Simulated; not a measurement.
LaScSi: all-electron results

```
CELL_PARAMETERS angstrom
-2.17658 2.17658 8.14266
2.17658 -2.17658 8.14266
2.17658 2.17658 -8.14266
ATOMIC_POSITIONS crystal
La 0.32311 0.32311 0.00000
La 0.67689 0.67689 0.00000
Sc 0.50000 0.00000 0.50000
Sc 0.00000 0.50000 0.50000
Si 0.11809 0.11809 0.00000
Si 0.88191 0.88191 0.00000
```

Atoms are numbered in the order listed.

The cell is the one relaxed in the Materials Project (mp-1024951), not relaxed further here; entries there can be hypothetical.

Spin–orbit coupling is left out, though it moves levels of the heavy atoms by tenths of an eV or more.

Methods: DFT, r2SCAN, all-electron LAPW, scalar-relativistic; DFT, r2SCAN, PAW with the program's default frozen-core files, scalar-relativistic.

For LAPW: a Γ-centred 11×11×11 k mesh, Fermi–Dirac smearing of 0.05 eV, basis error target 1 meV/atom, no spin polarisation. PAW takes a cutoff of 500 eV at this cell (files made with PBE, cores remade for this functional). The runs share mesh, smearing and spin set-up. Values come from LAPW unless marked.

```json
{
  "Density of states at the Fermi level (0.2 eV bin)": "7.26 states/eV per cell",
  "Löwdin charges (with 0.27 e of the cell spilling out of the atomic basis, so their sizes and signs hang on that basis)": "La1 0.18, Sc3 0.66, Si5 -0.71 e",
  "Bader charges (from the PAW run)": "La1 +1.20, Sc3 +1.01, Si5 -2.21 e",
  "Largest force": "0.106 eV/Å on Si5",
  "Pressure at this cell": "-0.60 GPa",
  "Volume per atom": "173.5 bohr³"
}
```

(1) Stress xx, yy, zz (compression positive): what does the calculation give?

(2) Give the computed value. Band gap.

Answers

(1) -0.27, -0.27, -1.25 GPa.

(2) None at this level of theory (metallic, semimetallic, or a small gap that the functional closes).

Time and hardware: of two timed runs behind this (inputs of 6 atoms), the shorter took 45 s of wall time and the longer 63 s, on 2 threads (processor not recorded). Launch command: `dft run input.yaml --threads 2 --pin off --max-ram 6144MiB --backend cpu --events-out ev --progress --plain --runs-dir out`. The program was a development build.
